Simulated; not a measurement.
Ta₂C: frozen-core PAW against all-electron methods

```
CELL_PARAMETERS angstrom
3.10590 0.00000 0.00000
-1.55295 2.68979 0.00000
0.00000 0.00000 4.89694
ATOMIC_POSITIONS crystal
Ta 0.33333 0.66667 0.25201
Ta 0.66667 0.33333 0.74799
C 0.00000 0.00000 0.00000
```

Atoms are numbered in the order listed.

The geometry is COD entry 8101059, unchecked; take it as a test cell. The listed cell was then made from it by scaling, straining or moving an atom.

No spin–orbit coupling, which matters for the heavy atoms here.

Levels of theory: DFT, LDA, PAW with the program's default frozen-core files, scalar-relativistic; DFT, LDA, all-electron PAW with datasets made for the crystal, scalar-relativistic; DFT, LDA, all-electron LAPW, scalar-relativistic.

For PAW: a Γ-centred 15×15×8 k mesh, Fermi–Dirac smearing of 0.03 eV, cutoff 420 eV, no spin polarisation; the PAW files were made with PBE, and the program remakes their frozen cores for this functional. The crystal-made all-electron datasets (AE datasets) take a cutoff of 460 eV at this cell. LAPW targets a basis error of 1 meV/atom. The runs share mesh, smearing and spin set-up. Plane-wave (PAW) pressures include the program's estimate of the Pulay term.

Stress and pressure are positive in compression.

Spin–orbit coupling is left out, which moves gradients at and beside heavy atoms by some per cent and at worst by a factor of two.

In a metal, gradients converge slowly with the k mesh: the values move by tens of per cent from one mesh to another, at times in sign, so only the comparison on one mesh counts.

| quantity | PAW | AE datasets | LAPW |
| --- | --- | --- | --- |
| pressure (GPa) | -5.49 | -5.60 | -5.60 |
| stress xx (GPa) | -6.48 | -6.57 | -6.57 |
| stress zz (GPa) | ? | -3.67 | -3.67 |
| force on Ta1, z (eV/Å) | 0.023 | 0.018 | 0.017 |
| largest principal field gradient Vzz at Ta1 (10²¹ V/m²) | ? | -9.45 | – |

Give the missing entry: row "stress zz (GPa)", column "PAW".

-3.52.

What belongs in the row "largest principal field gradient Vzz at Ta1 (10²¹ V/m²)", column "PAW"?

-9.64.

Cost: 3 timed runs behind this (inputs of 3 atoms) took 5.4 to 97 s of wall time each, on one thread of Intel Xeon Platinum 8488C (Sapphire Rapids). Launch command: `dft run input.yaml --threads 1 --pin off --max-ram 4096MiB --backend cpu --events-out ev --progress --plain --runs-dir out`. The hosts were shared, and the program was a development build.
